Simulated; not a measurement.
## Response of PbI2 to small distortions

```xyz
3
Lattice="4.5550 0.0000 0.0000 -2.2775 3.9447 0.0000 0.0000 0.0000 6.9770" Properties=species:S:1:pos:R:3 pbc="T T T"
Pb    0.0000    0.0000    0.0000
I     0.0000    2.6298    1.8489
I     2.2775    1.3149    5.1281
```

Atom numbers follow the list: Pb1, I2, I3.

The conventional cell has a = 4.555 Å, b = 4.555 Å, c = 6.977 Å, α = 90.00°, β = 90.00°, γ = 120.00°. Around Pb (atom 1) lie 6 I at 3.21 Å. I (atom 2) has 3 Pb at 3.21 Å as nearest neighbours.

The cell is COD entry 9009114, as deposited and not checked against the literature; nothing was relaxed.

No spin–orbit coupling, which matters for the heavy atoms here.

The calculation used DFT, PBEsol, all-electron PAW with datasets made for the crystal, scalar-relativistic.

The runs use a Γ-centred 8×8×5 k mesh, Fermi–Dirac smearing of 0.02 eV, cutoff 240 eV (chosen by the program for this cell), no spin polarisation.

The unchanged cell is at 0.06 GPa.

x, y and z are the Cartesian axes of the cell as listed; fractional coordinates follow a strain, and an engineering shear is twice the off-diagonal strain component.

Vzz stands for the principal value of largest size of the field-gradient tensor, whatever its axis.

No spin–orbit coupling: at heavy atoms the gradients can be off by tens of per cent for that reason.

**Question.** One change gave: energy change under 1 meV/atom; stress change (xx, yy, zz, yz, xz, xy) 0.14, -0.13, 0.00, -0.24, -0.11, -0.01 GPa, compression positive; change of the force on I2 (-0.021, -0.046, 0.001) eV/Å; Vzz in 10²¹ V/m²: Pb1 1.75 → 2.68 (η = 0.71), I2 0.58 → 0.98 (η = 0.61); gap on the k mesh 2.19 → 2.19 eV. Which change was it?
A. equal xy, yz and zx engineering shear strains of -1 %
B. equal xy, yz and zx engineering shear strains of +2 %
C. equal xy, yz and zx engineering shear strains of -2 %
D. equal xy, yz and zx engineering shear strains of +1 %

**Answer.** D. For equal xy, yz and zx engineering shear strains of -2 %: energy change +2 meV/atom; stress change (xx, yy, zz, yz, xz, xy) -0.26, 0.30, 0.02, 0.50, 0.20, 0.03 GPa, compression positive; change of the force on I2 (0.038, 0.096, 0.004) eV/Å; Vzz in 10²¹ V/m²: Pb1 1.75 → -4.79 (η = 0.43), I2 0.58 → -1.81 (η = 0.22); gap on the k mesh 2.19 → 2.18 eV. For equal xy, yz and zx engineering shear strains of -1 %: energy change under 1 meV/atom; stress change (xx, yy, zz, yz, xz, xy) -0.13, 0.14, 0.00, 0.25, 0.10, 0.01 GPa, compression positive; change of the force on I3 (-0.019, -0.047, -0.001) eV/Å; Vzz in 10²¹ V/m²: Pb1 1.75 → -2.66 (η = 0.73), I2 0.58 → -0.99 (η = 0.57); gap on the k mesh 2.19 → 2.19 eV. For equal xy, yz and zx engineering shear strains of +2 %: energy change +2 meV/atom; stress change (xx, yy, zz, yz, xz, xy) 0.28, -0.24, 0.02, -0.48, -0.23, -0.02 GPa, compression positive; change of the force on I2 (-0.042, -0.090, 0.004) eV/Å; Vzz in 10²¹ V/m²: Pb1 1.75 → 4.61 (η = 0.65), I2 0.58 → 1.75 (η = 0.47); gap on the k mesh 2.19 → 2.19 eV.

Run times: 5 timed runs behind this (inputs of 3 atoms) took 18 to 42 s of wall time each (median 41 s), on one thread of AMD EPYC 7R43 (Zen 3) or Arm Neoverse V1. Launch command: `dft run input.yaml --threads 1 --pin off --max-ram 4096MiB --backend cpu --events-out ev --progress --plain --runs-dir out`. The hosts were shared, so the times are rough. The program was a development build.
